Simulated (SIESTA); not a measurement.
NiI2:

```xyz
3
Lattice="1.9460 1.1235 6.5447 -1.9460 1.1235 6.5447 0.0000 -2.2470 6.5447" Properties=species:S:1:pos:R:3 pbc="T T T"
I     0.0000    0.0000   14.7255
I     0.0000    0.0000    4.9085
Ni    0.0000    0.0000    0.0000
```

Base run:

* Program: SIESTA 5.4.2
* Functional: LDA
* Potentials or basis: PseudoDojo 0.4 standard (LDA files)
* Basis: DZP (energy shift 0.003 Ry; two zetas on semicore shells)
* Grid cutoff: 800 Ry
* Energy shift: 0.003 Ry
* k mesh: 8 × 8 × 8
* Occupations: fermi-dirac, width 0.05 eV
* Spin: collinear spin, ferromagnetic start
* Starting moments: [0.0, 0.0, 1.0] μB

Its results: band gap on the k mesh none (metal or under the smearing width); pressure -5.5 GPa; net moment 1.83 μB per cell; site moments I +0.33; Ni +1.17 μB; largest force 1.135 eV/Å.

**Question.** The run is repeated on the same cell with these changes: functional from LDA to BLYP; potentials or basis from PseudoDojo 0.4 standard (LDA files) to PseudoDojo 0.4 standard (PBE files). What comes out?

**Answer.** Band gap on the k mesh none (metal or under the smearing width); pressure 3.6 GPa; net moment 1.96 μB per cell; site moments I +0.36; Ni +1.24 μB; largest force 0.508 eV/Å.

Caveats: short orbitals over semicore shells can move pressures by several GPa; the basis of atomic orbitals isn't converged, which shifts pressures, moduli and gaps; semilocal functionals often make such compounds metallic where correlation or magnetic order opens a gap, which also shifts bond lengths; forces of over 1 eV/Å show positions far from the minimum, so gaps and moduli don't describe the material at rest (some runs); the potentials were made for another functional, which shifts forces and pressure (some runs).

Not every run made on this cell is shown here.

Wall-clock times with 3 atoms in the input: LDA band structure, 2.2 min on one thread of AMD EPYC 9R45 (Zen 5); BLYP band structure, 4 min on one thread of Arm Neoverse V2. Launch command of the longer: `siesta < NiI2.fdf > NiI2.out 2>&1`. Each time covers all that its run computed. The hosts were shared, so the times are rough.
